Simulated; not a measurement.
Crystal: CaGe2Pd2.

```xyz
5
Lattice="-2.1546 2.1546 5.0561 2.1546 -2.1546 5.0561 2.1546 2.1546 -5.0561" Properties=species:S:1:pos:R:3 pbc="T T T"
Pd    2.1546    0.0000    2.5280
Pd    0.0000    2.1546    2.5280
Ge    0.0000    0.0000    6.3078
Ge    0.0000    0.0000    3.8043
Ca    0.0000    0.0000    0.0000
```

The cell is a database's computed one.

```yaml
Program: an electronic-structure code
Task: relaxation of cell and atoms
Functional: PBE
Potentials_or_basis: built-in PAW
Cutoff: "420 eV (not typed: the program's choice for these potentials)"
k_mesh: 9 × 9 × 9
Occupations: fermi-dirac, width 0.05 eV
Spin: no spin polarisation
```

At the start: volume 18.78 Å³/atom.

Question: Where does the relaxation end?

Answer: It ends after 5 steps and the volume is 19.29 Å³/atom (+2.7 %); space group I4/mmm (No. 139, to 0.05 Å).

The path:
| step | energy change (eV) | largest force (eV/Å) | volume (Å³) |
| --- | --- | --- | --- |
| 1 | 0.0000 | 0.0843 | 93.89 |
| 2 | -0.0187 | 0.0584 | 96.63 |
| 3 | -0.0191 | 0.0190 | 96.45 |
| 4 | -0.0191 | 0.0019 | 96.46 |
| 5 | -0.0198 | 0.0020 | 96.46 |

Final structure:
```yaml
crystal:
  lattice:
    - [-2.17512, 2.17512, 5.09698]
    - [2.17512, -2.17512, 5.09698]
    - [2.17512, 2.17512, -5.09698]
  atoms:
    - { symbol: Pd, position: [0.25000, 0.75000, 0.50000] }
    - { symbol: Pd, position: [0.75000, 0.25000, 0.50000] }
    - { symbol: Ge, position: [0.62445, 0.62445, 0.00000] }
    - { symbol: Ge, position: [0.37555, 0.37555, 0.00000] }
    - { symbol: Ca, position: [0.00000, 0.00000, 0.00000] }
```

Caveat: the plane-wave basis is chosen anew once the cell has moved, so the energies of steps on either side of that aren't comparable.

Run time: the PBE cell relaxation behind this (5 atoms in its input) took 53 s of wall time on 2 threads of Arm Neoverse V1, with a peak memory of 0.57 GiB. Command: `dft run input.yaml --threads 2 --pin off --max-ram 5632MiB --backend cpu --events-out ev --progress --plain --runs-dir out`. The host was shared, and the program was a development build.
